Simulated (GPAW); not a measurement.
The system is Te2Mo.

```xyz
6
Lattice="3.5182 0.0000 0.0000 -1.7591 3.0469 0.0000 0.0000 0.0000 13.9736" Properties=species:S:1:pos:R:3 pbc="T T T"
Te    1.7591    1.0156    5.2960
Te    0.0000    2.0312   12.2828
Te    1.7591    1.0156    1.6908
Te    0.0000    2.0312    8.6776
Mo    1.7591    1.0156   10.4802
Mo    0.0000    2.0312    3.4934
```

| Item | Value |
| --- | --- |
| Program | GPAW 26.7.0 |
| Task | relaxation of cell and atoms |
| Functional | rSCAN |
| Potentials or basis | GPAW PAW data sets (gpaw-data 1.2.1) |
| Cutoff | 600 eV |
| Basis | pw |
| k mesh | 5 × 5 × 2 |
| Occupations | fermi-dirac, width 0.05 eV |
| Spin | no spin polarisation |

At the start: pressure 1.5 GPa; volume 24.96 Å³/atom.

Q: Where does the relaxation end?

A: Over 11 steps the energy falls by 10.3 meV/atom and the volume is 26.73 Å³/atom (+7.1 %); space group P6_3/mmc (No. 194, to 0.05 Å).

The path:
| step | energy change (eV) | largest force (eV/Å) | pressure (GPa) | volume (Å³) |
| --- | --- | --- | --- | --- |
| 1 | 0.0000 | 0.1542 | 1.51 | 149.79 |
| 2 | -0.0039 | 0.1410 | 1.47 | 150.04 |
| 3 | -0.0397 | 0.0632 | 0.60 | 154.82 |
| 4 | -0.0410 | 0.0463 | 0.42 | 155.24 |
| 5 | -0.0440 | 0.0454 | -0.19 | 156.34 |
| 6 | -0.0449 | 0.0727 | -0.31 | 156.54 |
| 7 | -0.0481 | 0.1339 | -0.56 | 157.11 |
| 8 | -0.0524 | 0.1645 | -0.66 | 157.88 |
| 9 | -0.0583 | 0.1376 | -0.51 | 159.10 |
| 10 | -0.0616 | 0.0558 | -0.18 | 160.10 |
| 11 | -0.0620 | 0.0086 | -0.03 | 160.39 |

Final structure:
```cif
data_structure
_symmetry_space_group_name_H-M 'P 1'
_symmetry_Int_Tables_number 1
_cell_length_a 3.5542
_cell_length_b 3.5542
_cell_length_c 14.6613
_cell_angle_alpha 90.000
_cell_angle_beta 90.000
_cell_angle_gamma 120.000
_cell_volume 160.39
loop_
_atom_site_label
_atom_site_type_symbol
_atom_site_fract_x
_atom_site_fract_y
_atom_site_fract_z
_atom_site_occupancy
Te1 Te 0.66667 0.33333 0.37193 1
Te2 Te 0.33333 0.66667 0.87193 1
Te3 Te 0.66667 0.33333 0.12807 1
Te4 Te 0.33333 0.66667 0.62807 1
Mo1 Mo 0.66667 0.33333 0.75000 1
Mo2 Mo 0.33333 0.66667 0.25000 1
```

Caveat: the k mesh is coarse; the real-space grid changes only in steps as the cell moves; the PAW data sets were made with another functional, which shifts forces and pressure a little.

Time and hardware: the rSCAN cell relaxation behind this (6 atoms in its input) needed 20 min of wall time on one thread of AMD EPYC 9R14 (Zen 4). The host was shared with other jobs, which can slow a run.
